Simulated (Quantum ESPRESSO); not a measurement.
# SnS2 (Berndtite-2T) (P-3m1) in Quantum ESPRESSO: a series of runs

One crystal, SnS2 (Berndtite-2T), is run at these levels: PBE, PBE0-EpsX; tasks: phonons, single point.

Program: Quantum ESPRESSO 7.5. These are calculated values, not measurements. Logs are shortened: lines on timing, memory, paths and dates and some standing lists are left out, and cuts for length are marked.

## (1) The crystal as given

The structure is trigonal, space group P-3m1 (No. 164). Conventional cell: a = 3.639 Å, b = 3.639 Å, c = 5.868 Å, α = 90.00°, β = 90.00°, γ = 120.00°. Sn (site symmetry -3m) has 6 S at 2.56 Å as nearest neighbours. Around S (site symmetry 3m) lie 3 Sn at 2.56 Å.

## (2) Phonons, PBE

The input, pw.in:

```
&CONTROL
  calculation = 'scf'
  prefix = 'pwscf'
  outdir = './tmp'
  pseudo_dir = './pseudo'
  tprnfor = .true.
  tstress = .true.
  disk_io = 'low'
/
&SYSTEM
  ibrav = 0
  nat = 3
  ntyp = 2
  ecutwfc = 72
  nbnd = 20
  occupations = 'smearing'
  smearing = 'fd'
  degauss = 0.00367493
/
&ELECTRONS
  conv_thr = 6d-10
  electron_maxstep = 120
  mixing_beta = 0.5
/
ATOMIC_SPECIES
Sn   118.7100 Sn.upf
S     32.0600 S.upf
CELL_PARAMETERS angstrom
   3.6390000000    0.0000000000    0.0000000000
  -1.8195000000    3.1514664444    0.0000000000
   0.0000000000    0.0000000000    5.8680000000
ATOMIC_POSITIONS crystal
Sn     0.0000000000    0.0000000000    0.0000000000
S      0.6666666667    0.3333333333    0.7500000000
S      0.3333333333    0.6666666667    0.2500000000
K_POINTS automatic
6 6 4 0 0 1
```

The input, relax.in:

```
&CONTROL
  calculation = 'vc-relax'
  prefix = 'pwscf'
  outdir = './tmp'
  pseudo_dir = './pseudo'
  tprnfor = .true.
  tstress = .true.
  disk_io = 'low'
  nstep = 40
  forc_conv_thr = 0.0001
  etot_conv_thr = 1d-06
/
&SYSTEM
  ibrav = 0
  nat = 3
  ntyp = 2
  ecutwfc = 72
  nbnd = 20
  occupations = 'smearing'
  smearing = 'fd'
  degauss = 0.00367493
/
&ELECTRONS
  conv_thr = 6d-10
  electron_maxstep = 120
  mixing_beta = 0.5
/
&IONS
  ion_dynamics = 'bfgs'
/
&CELL
  cell_dynamics = 'bfgs'
  press = 0
  press_conv_thr = 0.2
/
ATOMIC_SPECIES
Sn   118.7100 Sn.upf
S     32.0600 S.upf
CELL_PARAMETERS angstrom
   3.6390000000    0.0000000000    0.0000000000
  -1.8195000000    3.1514664444    0.0000000000
   0.0000000000    0.0000000000    5.8680000000
ATOMIC_POSITIONS crystal
Sn     0.0000000000    0.0000000000    0.0000000000
S      0.6666666667    0.3333333333    0.7500000000
S      0.3333333333    0.6666666667    0.2500000000
K_POINTS automatic
6 6 4 0 0 1
```

The input, scf2.in:

```
&CONTROL
  calculation = 'scf'
  prefix = 'pwscf'
  outdir = './tmp'
  pseudo_dir = './pseudo'
  tprnfor = .true.
  tstress = .true.
  disk_io = 'low'
/
&SYSTEM
  ibrav = 0
  nat = 3
  ntyp = 2
  ecutwfc = 72
  nbnd = 20
  occupations = 'fixed'
/
&ELECTRONS
  conv_thr = 1d-13
  electron_maxstep = 120
  mixing_beta = 0.5
  startingpot = 'file'
  startingwfc = 'file'
/
ATOMIC_SPECIES
Sn   118.7100 Sn.upf
S     32.0600 S.upf
CELL_PARAMETERS angstrom
   3.7098976241    0.0000000000    0.0000000000
  -1.8549488121    3.2128655880    0.0000000000
   0.0000000000    0.0000000000    6.3316512500
ATOMIC_POSITIONS crystal
Sn     0.0000000000    0.0000000000    0.0000000000
S      0.6666666667    0.3333333333    0.7669116252
S      0.3333333333    0.6666666667    0.2330883748
K_POINTS automatic
6 6 4 0 0 1
```

The input, ph.in:

```
phonons of SnS2
&INPUTPH
  prefix = 'pwscf'
  outdir = './tmp'
  tr2_ph = 1d-16
  fildyn = 'dyn'
  niter_ph = 60
  alpha_mix(1) = 0.7
  epsil = .true.
/
0.0000000000 0.0000000000 0.0000000000
```

The input, dynmat.in:

```
&INPUT
  fildyn = 'dyn'
  asr = 'crystal'
  lperm = .true.
  filout = 'dynmat.disp'
  fileig = 'dynmat.eig'
/
```

The input, dynmat_lo.in:

```
&INPUT
  fildyn = 'dyn'
  asr = 'crystal'
  filout = 'dynmat_lo.disp'
  fileig = 'dynmat_lo.eig'
  q(1) = 0
  q(2) = 0
  q(3) = 1
/
```

Potentials or basis: PseudoDojo 0.4.1 SR PBE standard.

The run is started by

```bash
$ OMP_NUM_THREADS=1 pw.x -in pw.in > pw.out
$ OMP_NUM_THREADS=1 pw.x -in relax.in > relax.out
$ OMP_NUM_THREADS=1 pw.x -in scf2.in > scf2.out
$ OMP_NUM_THREADS=1 ph.x -in ph.in > ph.out
$ OMP_NUM_THREADS=1 dynmat.x -in dynmat.in > dynmat.out
$ OMP_NUM_THREADS=1 dynmat.x -in dynmat_lo.in > dynmat_lo.out
```

pw.out:

```text
This program is part of the open-source Quantum ESPRESSO suite
     for quantum simulation of materials; please cite
[... 9 lines left out ...]
     --------------------
     sticks:   dense  smooth     PW     G-vecs:    dense   smooth      PW
     Sum         931     931    265                37493    37493    5781

     Using Slab Decomposition

     bravais-lattice index     =            0
     lattice parameter (alat)  =       6.8767  a.u.
     unit-cell volume          =     454.1313 (a.u.)^3
     number of atoms/cell      =            3
     number of atomic types    =            2
     number of electrons       =        26.00
     number of Kohn-Sham states=           20
     kinetic-energy cutoff     =      72.0000  Ry
     charge density cutoff     =     288.0000  Ry
     scf convergence threshold =      6.0E-10
     mixing beta               =       0.5000
     number of iterations used =            8  plain     mixing
     Exchange-correlation= PBE
                           (   1   4   3   4   0   0   0)

     celldm(1)=   6.876713  celldm(2)=   0.000000  celldm(3)=   0.000000
     celldm(4)=   0.000000  celldm(5)=   0.000000  celldm(6)=   0.000000

     crystal axes: (cart. coord. in units of alat)
               a(1) = (   1.000000   0.000000   0.000000 )
               a(2) = (  -0.500000   0.866025   0.000000 )
               a(3) = (   0.000000   0.000000   1.612531 )

     reciprocal axes: (cart. coord. in units 2 pi/alat)
               b(1) = (  1.000000  0.577350 -0.000000 )
               b(2) = (  0.000000  1.154701  0.000000 )
               b(3) = (  0.000000 -0.000000  0.620143 )

     PseudoPot. # 1 for Sn read from file:
     Sn.upf
     Pseudo is Norm-conserving + core correction, Zval = 14.0
     Generated using ONCVPSP code by D. R. Hamann
     Using radial grid of 1628 points,  6 beta functions with:
                l(1) =   0
                l(2) =   0
                l(3) =   1
                l(4) =   1
                l(5) =   2
                l(6) =   2

     PseudoPot. # 2 for S  read from file:
     S.upf
     Pseudo is Norm-conserving + core correction, Zval =  6.0
     Generated using ONCVPSP code by D. R. Hamann
     Using radial grid of 1146 points,  6 beta functions with:
                l(1) =   0
                l(2) =   0
                l(3) =   1
                l(4) =   1
                l(5) =   2
                l(6) =   2

     atomic species   valence    mass     pseudopotential
     Sn               14.00   118.71000     Sn( 1.00)
     S                 6.00    32.06000     S ( 1.00)

     12 Sym. Ops., with inversion, found

   Cartesian axes

     site n.     atom                  positions (alat units)
         1        Sn     tau(   1) = (   0.0000000   0.0000000   0.0000000  )
         2        S      tau(   2) = (   0.5000000   0.2886751   1.2093982  )
         3        S      tau(   3) = (  -0.0000000   0.5773503   0.4031327  )

     number of k points=    20  Fermi-Dirac smearing, width (Ry)=  0.0037
                       cart. coord. in units 2pi/alat
        k(    1) = (   0.0000000   0.0000000   0.0775179), wk =   0.0277778
        k(    2) = (   0.0000000   0.0000000   0.2325537), wk =   0.0277778
        k(    3) = (   0.0000000   0.1924501   0.0775179), wk =   0.0833333
        k(    4) = (   0.0000000   0.1924501   0.2325537), wk =   0.0833333
        k(    5) = (   0.0000000   0.3849002   0.0775179), wk =   0.0833333
        k(    6) = (   0.0000000   0.3849002   0.2325537), wk =   0.0833333
[... 12 lines left out ...]
        k(   19) = (  -0.1666667   0.4811252  -0.0775179), wk =   0.1666667
        k(   20) = (  -0.1666667   0.4811252  -0.2325537), wk =   0.1666667

     Dense  grid:    37493 G-vectors     FFT dimensions: (  40,  40,  60)

     Initial potential from superposition of free atoms

     starting charge      25.9984, renormalised to      26.0000
     Starting wfcs are   17 randomized atomic wfcs +    3 random wfcs

     Self-consistent Calculation

     iteration #  1     ecut=    72.00 Ry     beta= 0.50
     Davidson diagonalization with overlap
     ethr =  1.00E-02,  avg # of iterations =  5.1

     Threshold (ethr) on eigenvalues was too large:
     Diagonalizing with lowered threshold

     Davidson diagonalization with overlap
     ethr =  5.04E-04,  avg # of iterations =  2.6

     total energy              =    -201.80620078 Ry
     estimated scf accuracy    <       0.12974229 Ry

     iteration #  2     ecut=    72.00 Ry     beta= 0.50
     Davidson diagonalization with overlap
     ethr =  4.99E-04,  avg # of iterations =  2.0

     total energy              =    -201.83136143 Ry
     estimated scf accuracy    <       0.02384600 Ry

     iteration #  3     ecut=    72.00 Ry     beta= 0.50
     Davidson diagonalization with overlap
     ethr =  9.17E-05,  avg # of iterations =  5.0

     total energy              =    -201.83669468 Ry
     estimated scf accuracy    <       0.00346246 Ry

     iteration #  4     ecut=    72.00 Ry     beta= 0.50
     Davidson diagonalization with overlap
     ethr =  1.33E-05,  avg # of iterations =  3.2

     total energy              =    -201.83712545 Ry
     estimated scf accuracy    <       0.00039137 Ry

     iteration #  5     ecut=    72.00 Ry     beta= 0.50
     Davidson diagonalization with overlap
     ethr =  1.51E-06,  avg # of iterations =  4.5

     total energy              =    -201.83714465 Ry
     estimated scf accuracy    <       0.00000905 Ry

     iteration #  6     ecut=    72.00 Ry     beta= 0.50
     Davidson diagonalization with overlap
     ethr =  3.48E-08,  avg # of iterations =  3.0

     total energy              =    -201.83714859 Ry
     estimated scf accuracy    <       0.00000070 Ry

     iteration #  7     ecut=    72.00 Ry     beta= 0.50
     Davidson diagonalization with overlap
     ethr =  2.70E-09,  avg # of iterations =  2.6

     total energy              =    -201.83714875 Ry
     estimated scf accuracy    <       0.00000008 Ry

     iteration #  8     ecut=    72.00 Ry     beta= 0.50
     Davidson diagonalization with overlap
     ethr =  3.03E-10,  avg # of iterations =  2.9

     total energy              =    -201.83714877 Ry
     estimated scf accuracy    <       0.00000004 Ry

     iteration #  9     ecut=    72.00 Ry     beta= 0.50
     Davidson diagonalization with overlap
     ethr =  1.48E-10,  avg # of iterations =  2.0

     total energy              =    -201.83714878 Ry
     estimated scf accuracy    <          1.1E-09 Ry

     iteration # 10     ecut=    72.00 Ry     beta= 0.50
     Davidson diagonalization with overlap
     ethr =  4.18E-12,  avg # of iterations =  3.2

     End of self-consistent calculation

          k = 0.0000 0.0000 0.0775 (  4704 PWs)   bands (ev):

   -14.1959 -14.1959 -14.1515 -14.1238 -14.1238  -7.0631  -5.0462   1.2546
     6.1336   6.1336   6.4410   6.4410   6.4739   9.0122  10.4770  12.1921
    12.1921  15.7167  16.1667  16.1667

          k = 0.0000 0.0000 0.2326 (  4698 PWs)   bands (ev):

   -14.1959 -14.1959 -14.1513 -14.1238 -14.1238  -6.9409  -5.3109   2.0129
     5.1492   6.0726   6.0726   6.5379   6.5379   9.7927  10.5333  12.0057
    12.0057  15.6163  15.7797  15.7798

          k = 0.0000 0.1925 0.0775 (  4681 PWs)   bands (ev):

   -14.2130 -14.1795 -14.1409 -14.1329 -14.1230  -6.7515  -4.8330   1.2568
     4.3550   5.4078   5.4166   6.5091   6.5889   9.5770  11.4111  12.4681
    12.8301  14.7835  15.5381  16.3268

          k = 0.0000 0.1925 0.2326 (  4689 PWs)   bands (ev):

   -14.2130 -14.1795 -14.1408 -14.1329 -14.1230  -6.6315  -5.0789   1.7365
     4.6856   5.0851   5.5026   5.8004   6.4721   9.5301  11.6446  12.7966
    12.8993  14.3916  15.5428  16.2199

          k = 0.0000 0.3849 0.0775 (  4702 PWs)   bands (ev):

   -14.2539 -14.1600 -14.1571 -14.1075 -14.1070  -5.9011  -4.4432   0.5329
     2.9934   4.1513   4.5731   6.1437   6.5051   8.7286  11.5628  13.1674
    13.4266  14.3401  16.0076  16.7320

          k = 0.0000 0.3849 0.2326 (  4681 PWs)   bands (ev):

   -14.2541 -14.1601 -14.1571 -14.1076 -14.1068  -5.7943  -4.6087   0.5316
     2.8874   4.6868   4.8722   5.7230   6.2833   8.5164  11.8569  13.2374
    13.5810  13.8897  16.5907  17.0151

          k = 0.0000-0.5774 0.0775 (  4664 PWs)   bands (ev):

   -14.2757 -14.1655 -14.1580 -14.0922 -14.0919  -5.1276  -4.4762  -0.1191
     2.3067   4.1417   4.2419   5.8594   6.4403   8.4196  11.3022  12.8596
    13.0299  14.0474  17.1252  18.0806

          k = 0.0000-0.5774 0.2326 (  4684 PWs)   bands (ev):

   -14.2760 -14.1656 -14.1581 -14.0920 -14.0919  -5.0554  -4.5263  -0.2367
     1.9860   4.3569   4.7802   6.1142   6.1904   8.2365  11.4891  12.5581
    13.2028  13.6122  17.1898  18.7617

          k = 0.1667 0.2887 0.0775 (  4695 PWs)   bands (ev):

   -14.2322 -14.1740 -14.1451 -14.1296 -14.1059  -6.1640  -4.5206   0.9513
     3.3524   3.6690   5.3605   5.6519   6.6456   9.5890  12.3334  12.6558
    13.4233  14.0194  14.6485  17.0788

          k = 0.1667 0.2887 0.2326 (  4681 PWs)   bands (ev):

   -14.2324 -14.1741 -14.1452 -14.1295 -14.1058  -6.0515  -4.7181   1.0626
     3.3350   4.1040   5.0592   5.7183   6.3308   9.5706  12.1772  12.8598
    13.5323  13.9863  15.4648  16.1908

          k = 0.1667 0.4811 0.0775 (  4678 PWs)   bands (ev):

   -14.2525 -14.1760 -14.1523 -14.1116 -14.0921  -5.2243  -4.3588  -0.0476
     2.7198   3.4303   4.4292   5.3115   6.1558   9.0157  12.5178  12.9851
    13.6339  14.3179  15.8231  17.1584

          k = 0.1667 0.4811 0.2326 (  4687 PWs)   bands (ev):

   -14.2527 -14.1760 -14.1524 -14.1116 -14.0920  -5.1436  -4.4391  -0.0707
     2.4392   3.3797   4.3956   5.8250   6.4309   9.1390  12.4825  12.5478
    13.4413  14.1559  15.8588  17.1747

          k = 0.3333 0.5774 0.0775 (  4662 PWs)   bands (ev):

   -14.2164 -14.2164 -14.1269 -14.1269 -14.0981  -4.5631  -4.5631  -0.4184
     3.1042   3.1042   3.4914   5.5381   5.5381   8.9703  13.5080  13.5080
    14.4460  14.7701  15.8914  15.8914

          k = 0.3333 0.5774 0.2326 (  4686 PWs)   bands (ev):

   -14.2166 -14.2166 -14.1269 -14.1269 -14.0979  -4.5492  -4.5492  -0.3610
     2.7418   2.7418   3.2250   6.2861   6.2861   9.6995  12.3831  12.3831
    14.0007  15.2359  16.3704  16.3704

          k = 0.0000 0.1925-0.0775 (  4681 PWs)   bands (ev):

   -14.2130 -14.1795 -14.1409 -14.1330 -14.1230  -6.7520  -4.8332   1.2989
     4.2163   5.3205   5.3599   6.6905   6.7088   9.8237  11.2796  12.2961
    12.5940  14.4466  16.0794  16.3620

          k = 0.0000 0.1925-0.2326 (  4689 PWs)   bands (ev):

   -14.2131 -14.1795 -14.1408 -14.1330 -14.1230  -6.6321  -5.0790   1.8035
     4.2796   5.2929   5.4337   5.9241   6.5851   9.7771  11.5620  12.5706
    12.6276  14.3142  15.4791  16.5490

          k = 0.0000 0.3849-0.0775 (  4702 PWs)   bands (ev):

   -14.2539 -14.1600 -14.1570 -14.1075 -14.1070  -5.9029  -4.4471   0.6997
     2.6242   4.1111   4.5516   6.4765   6.5552   8.9940  11.5164  12.9368
    13.0064  13.5996  16.3605  17.9703

          k = 0.0000 0.3849-0.2326 (  4681 PWs)   bands (ev):

   -14.2541 -14.1601 -14.1571 -14.1076 -14.1068  -5.7964  -4.6119   0.6904
     2.5782   4.6311   4.6603   6.1585   6.3362   8.9004  11.5909  12.7168
    13.3905  13.5632  16.9133  17.7169

          k =-0.1667 0.4811-0.0775 (  4678 PWs)   bands (ev):

   -14.2525 -14.1760 -14.1523 -14.1116 -14.0921  -5.2246  -4.3618   0.0023
     2.5224   3.7001   4.1172   5.5735   6.1129   9.0905  12.4831  13.0619
    13.5656  13.8093  15.9549  17.6367

          k =-0.1667 0.4811-0.2326 (  4687 PWs)   bands (ev):

   -14.2527 -14.1760 -14.1524 -14.1116 -14.0920  -5.1437  -4.4423  -0.0194
     2.2799   3.5412   4.2479   5.9043   6.4632   9.3154  11.9290  13.0159
    13.2700  13.8118  16.5277  16.9646

     the Fermi energy is     7.4957 ev

!    total energy              =    -201.83714878 Ry
     estimated scf accuracy    <          4.8E-11 Ry
     smearing contrib. (-TS)   =      -0.00000000 Ry
     internal energy E=F+TS    =    -201.83714877 Ry

     The total energy is F=E-TS. E is the sum of the following terms:
     one-electron contribution =     -83.86625453 Ry
     hartree contribution      =      56.51521556 Ry
     xc contribution           =     -56.91342242 Ry
     ewald contribution        =    -117.57268739 Ry

     convergence has been achieved in  10 iterations

     Forces acting on atoms (cartesian axes, Ry/au):

     atom    1 type  1   force =     0.00000000    0.00000000    0.00000000
     atom    2 type  2   force =     0.00000000    0.00000000   -0.01093781
     atom    3 type  2   force =     0.00000000    0.00000000    0.01093781

     Total force =     0.015468     Total SCF correction =     0.000001

     Computing stress (Cartesian axis) and pressure

          total   stress  (Ry/bohr**3)                   (kbar)     P=       45.80
   0.00032359  -0.00000000   0.00000000           47.60       -0.00        0.00
  -0.00000000   0.00032359   0.00000000           -0.00       47.60        0.00
  -0.00000000  -0.00000000   0.00028681           -0.00       -0.00       42.19

=------------------------------------------------------------------------------=
   JOB DONE.
=------------------------------------------------------------------------------=
```

Run time: 21 min. Hardware: 1 thread of Arm Neoverse V2, shared host; peak memory 0.1 GiB.

What came out:

```
Free energy                                             : -2746.2157 eV
Relaxed volume                                          : 25.16 Å³/atom
Relaxed cell                                            : a = 3.710 Å, b = 3.710 Å, c = 6.332 Å, α = 90.00°, β = 90.00°, γ = 120.00°
Space group after relaxing (to 0.05 Å)                  : P-3m1 (No. 164)
Pressure after relaxing                                 : 0.2 GPa
Electronic dielectric tensor (diagonal)                 : 8.35, 8.35, 4.50
Born charges (mean of the diagonal)                     : Sn +3.78; S -1.95 e
Highest phonon frequency at Γ, LO-TO splitting left out : 330 cm⁻¹
Static dielectric tensor (diagonal)                     : 18.82, 18.82, 4.80
```

Stress tensor (GPa, compression positive):
```
0.13 0.00 0.00
0.00 0.13 0.00
0.00 0.00 0.48
```

The path:
```csv
step,energy change (eV),largest force (eV/Å),pressure (GPa),volume (Å³)
1,0.0000,0.2812,4.58,67.30
2,-0.0353,0.0050,2.26,68.88
3,-0.0487,0.2037,0.42,70.50
4,-0.0516,0.2141,0.03,71.04
5,-0.0543,0.1917,-0.15,71.48
6,-0.0574,0.1426,-0.22,71.97
7,-0.0607,0.0635,-0.20,72.59
8,-0.0634,0.0281,-0.07,73.27
9,-0.0657,0.0809,0.07,73.77
10,-0.0692,0.1151,0.21,74.38
11,-0.0733,0.1120,0.29,75.15
12,-0.0751,0.0498,0.18,75.54
13,-0.0753,0.0104,0.06,75.49
14,-0.0753,0.0004,0.01,75.46
15,-0.0753,0.0000,0.00,75.47
```

Final structure:
```xyz
3
Lattice="3.7099 0.0000 0.0000 -1.8549 3.2129 0.0000 0.0000 0.0000 6.3317" Properties=species:S:1:pos:R:3 pbc="T T T"
Sn    0.0000    0.0000    0.0000
S     1.8549    1.0710    4.8558
S     0.0000    2.1419    1.4758
```

Phonon frequencies in cm⁻¹ (negative: imaginary):
| q point | frequencies |
| --- | --- |
| (0.000, 0.000, 0.000) | 0 4 4 192 192 194 194 296 330 |

Electronic dielectric tensor:
```
8.35 0.00 0.00
0.00 8.35 0.00
0.00 0.00 4.50
```

Born effective charge tensors (e):
atom 1, Sn
```
4.96 0.00 0.00
0.00 4.96 0.00
0.00 0.00 1.44
```
atom 2, S
```
-2.56  0.00  0.00
 0.00 -2.56  0.00
 0.00  0.00 -0.72
```
atom 3, S
```
-2.56  0.00  0.00
 0.00 -2.56  0.00
 0.00  0.00 -0.72
```

Optical modes at Γ, degenerate ones joined, polar ones without the macroscopic field:
```tsv
cm⁻¹	components	symmetry	active in	IR intensity, summed ((D/Å)²/amu)
192	2	Eg	Raman	0.00
194	2	Eu	IR	27.86
296	1	A1g	Raman	0.00
330	1	A2u	IR	1.15
```

Zone-centre frequencies without and with the macroscopic field along z (cm⁻¹):
```csv
,optical modes in rising order
without,192 192 194 194 296 330
with the field,192 192 194 194 296 341
```

Static dielectric tensor, electrons and zone-centre modes:
```
18.82  0.00  0.00
 0.00 18.82  0.00
 0.00  0.00  4.80
```

Caveat: the mesh is thin for the dielectric tensor, Born charges and intensities, which usually come out too large; the layers were relaxed without a dispersion term, so their spacing and the soft interlayer modes are unreliable; the Born charges break their sum rule by 0.11 e, a sign of too thin a mesh; this functional lacks dispersion, which binds the layers, so the pressure and a relaxed spacing across them are unreliable.

[end of part 1 of 2]
